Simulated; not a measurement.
**Sn: a surface, (110), 3 layers**

Aim: cut a slab of Sn (110), 3 layers from the relaxed bulk, relax it, and get surface energy and work function. The runs shown use LAPW. Companion runs by PAW are cited. Its runs: bulk in the slab's orientation (LAPW); the reference run (LAPW); atoms relaxed (LAPW); no images along the normal (LAPW).

Computed with an electronic-structure code (DFT, PBE, all-electron LAPW, scalar-relativistic, unless a step's input says otherwise).

**1. Starting point**

Symmetry: Fd-3m, No. 227, cubic system. The conventional cell has a = 6.656 Å, b = 6.656 Å, c = 6.656 Å, α = 90.00°, β = 90.00°, γ = 90.00°. Sn (site symmetry -43m) is surrounded by 4 Sn at 2.88 Å.

Structure file:

```
Sn
1.0
    -3.32797    3.32797    0.00000
     0.00000    0.00000    6.65595
     3.32797    3.32797    0.00000
Sn
4
Direct
  0.50000 0.37500 0.25000
  0.00000 0.87500 0.75000
  0.00000 0.12500 0.25000
  0.50000 0.62500 0.75000
```

Atoms are numbered in the order of the input: Sn1, Sn2, Sn3, Sn4.

**2. Bulk in the slab's orientation, LAPW**

Contents of input.yaml:

```yaml
crystal:
  lattice:
    - [-3.3279730254, 3.3279730254, 0.0]
    - [0.0, 0.0, 6.6559460509]
    - [3.3279730254, 3.3279730254, 0.0]
  atoms:
    - { symbol: Sn, position: [0.5, 0.375, 0.25] }
    - { symbol: Sn, position: [0.0, 0.875, 0.75] }
    - { symbol: Sn, position: [0.0, 0.125, 0.25] }
    - { symbol: Sn, position: [0.5, 0.625, 0.75] }
kpoints:
  mp_grid: { grid: [7, 5, 7] }
scf:
  occupations: { method: fermi_dirac, width: 0.02 }
hamiltonian:
  xc: pbe
  pseudopotentials: { kind: all_electron, lapw: { basis_error: 0.001 } }
output:
  forces: true
  stress: true
  eigenvalues: true
```

Started as:

```console
dft run input.yaml --threads 2 --pin off --max-ram 4096MiB --backend cpu --events-out ev --progress --plain --runs-dir out
```

The runs that follow: Slab as cut, LAPW; Atoms relaxed, LAPW; No images along the normal, LAPW.

Before running it: what results should come out? Wanted: surface energy; work function; outer layer spacing (for each run or level that gives them).

The runs gave:

```
                      quantity          value
surface energy (LAPW, relaxed)      0.66 J/m²
 work function (LAPW, relaxed)        4.21 eV
    outer layer spacing (LAPW)  2.35 → 2.32 Å
 surface energy (PAW, relaxed)      0.66 J/m²
  work function (PAW, relaxed)        4.21 eV
     outer layer spacing (PAW)  2.35 → 2.32 Å
```

**Reading.** By LAPW the surface costs 0.67 J/m² as cut and 0.66 J/m² relaxed. The outermost spacing changes by -1.4 % (LAPW). The outermost spacing changes by -1.4 % (PAW). Thickness wasn't converged, and no reconstruction was sought.

**Sources of the measured values.**

Gray tin (α-Sn): measured properties of the diamond-structure phase

In gray tin each atom is bound covalently to four tetrahedral neighbours in the diamond structure (Fd-3m), and reference works give a cubic lattice constant of 6.4892 Å at room temperature [4] and a density of 5.75 g/cm³ [7]. This open structure is the stable one only below the transition to metallic white tin at 286.2 K, so gray tin at room temperature is metastable.

The two phases lie close in energy. Forming gray tin from white tin at the transition has a compiled enthalpy of −2.25 kJ/mol [2]. That figure includes the thermal and zero-point energies of both phases, whose difference is not negligible beside so small a quantity, and it should not be equated with a static energy difference.

The lattice vibrations were measured on a bulk crystal at 90 K by inelastic neutron scattering, and the frequencies are quoted here from a compilation. The optical mode at Γ lies at 6.00 ± 0.06 THz [1]. At X the modes are TA 1.25 ± 0.06, LA/LO 4.67 ± 0.06 and TO 5.51 ± 0.08 THz; at L they are TA 1.00 ± 0.04, LA 4.15 ± 0.04, LO 4.89 ± 0.08 and TO 5.74 ± 0.12 THz [1]. The compiled molar heat capacity at constant pressure is 19.09 J/(mol K) at 100 K [1] and 25.656 J/(mol K) at the transition [2]. A compiled standard entropy of 44.8 J/(mol K) [8] is slightly above the usual value, near 44.

The bonding leaves no gap between filled and empty states: the compiled band gap at 300 K is 0.0 eV [6], as expected of a zero-gap semimetal. The light electron at Γ8 has a density-of-states mass of 0.0236 ± 0.0002 m₀ at 1.3 K [10]. Interband magnetoreflection gives hole masses of 0.195 m₀ at Γ8 and 0.058 m₀ at Γ7 [10]. Infrared reflectance at room temperature gives a high-frequency dielectric constant of 24 [9].

At higher energies, reflectance shows a valence-band splitting of 0.47 eV in the E1 peak [14]. The same compilation places the X4 to X1 transition at 3.5 eV at room temperature [14], but this is an old assignment of the E2 peak, and the number is safer as a peak position than as a level separation at X.

One value comes from a strained film. For 20 nm of α-Sn grown by molecular-beam epitaxy on InSb(100), under about 0.22 % in-plane compression, conversion electron Mössbauer spectroscopy at room temperature gives a ¹¹⁹Sn isomer shift of 2.13 ± 0.01 mm/s relative to SnO₂ [5]. The α-Sn peak dominates the spectra, with a small SnO₂ peak beside it [5].

Some values filed under gray tin belong to white tin and are no test of the diamond structure. Among them are the superconducting critical temperature of 3.722 ± 0.001 K [13], the resistivity of 11.4 × 10⁻⁶ Ω cm at 20 °C [11] and the sublimation enthalpy of 301.2 ± 1.7 kJ/mol at 298.15 K [3]. A linear expansion coefficient of 21.2 × 10⁻⁶ /K at room temperature [12] probably belongs there too, since gray tin expands far less.

Sources

[1] a printed reference work, on heat capacities and phonon frequencies of group IV semiconductors
[2] a printed reference work, on thermodynamic properties of polymorphic elements and minerals
[3] a printed reference work, on standard thermochemical values of elements and compounds
[4] a printed reference work, on crystal structure and properties of common semiconductors
[5] "Structural and electronic properties of the pure and stable elemental 3D topological Dirac semimetal $\alpha$-Sn" (2019, arXiv:1912.01470)
[6] a printed reference work, on band gaps and properties of common semiconductors
[7] a printed reference work, on properties of elemental and III-V semiconductors
[8] a printed reference work, on standard thermodynamic properties of inorganic and organic substances
[9] a printed reference work, on dielectric, optical and structural data of semiconductors
[10] a printed reference work, on effective masses and transport in group IV semiconductors
[11] a printed reference work, on electrical resistivities of metals, alloys and insulators
[12] a printed reference work, on dielectric and thermal expansion data for electronic materials
[13] a printed reference work, on critical temperatures and properties of superconducting elements
[14] a printed reference work, on interband reflectance and modulation spectroscopy of semiconductors

Cost: 10 timed runs behind this (inputs of 2 to 6 atoms) took 5 s to 5.4 min of wall time each (median 45 s), on 2 threads of Arm Neoverse V1. The hosts were shared, and the program was a development build.
